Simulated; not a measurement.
Zone-centre phonons of ScAs at 11 GPa: input and output

Method: DFT LDA, scalar-relativistic, plane waves, PAW.

Launched with:
```bash
dft run input.yaml --threads 1 --pin off --max-ram 1228MiB --backend cpu --events-out ev --progress --plain --runs-dir out
```

Input (bare energies are in eV):
```yaml
crystal:
  lattice:
    - [0.0, 2.5956490077, 2.5956490077]
    - [2.5956490077, 0.0, 2.5956490077]
    - [2.5956490077, 2.5956490077, 0.0]
  atoms:
    - { symbol: Sc, position: [0.0, 0.0, 0.0] }
    - { symbol: As, position: [0.5, 0.5, 0.5] }
basis:
  ecutwfc: 420
kpoints:
  mp_grid: { grid: [14, 14, 14] }
hamiltonian:
  xc: lda
scf:
  occupations: { method: fermi_dirac, width: 0.15 }
output:
  eigenvalues: true
phonons:
  method: dfpt
  eigenvectors: true
```

The end of the output:
```
--- Phonons (Γ-DFPT): 2 representative perturbations + reference, on 244 of 2744 k-points (Σ response iterations 6) ---
  k mesh reduced under 8 symmetry operations, with k and −k counted as one. Each operation leaves every solved perturbation unchanged. A smaller set is not used because it would not reduce the number of displacements ...
  ASR residual: 5.805e-4 → 0.000e0 eV/Å²; symmetrization residual: 5.117e-6 eV/Å²
  ASR residual per site (eV/Å²): 5.81e-4 4.87e-5
  Γ frequencies (cm⁻¹): 0.00 0.00 0.00 304.58 304.58 304.58
  non-analytic LO–TO correction: not included (Born effective charges unavailable; polar crystals: no LO–TO splitting at Γ)
```

In a metal, frequencies and elastic constants depend on the k mesh and the smearing, soft modes and shear constants most. Other phases may be more stable at this pressure.

Time and hardware: the LDA phonon run behind this took 96 s (wall time) on one thread (processor not recorded). The program was a development build.
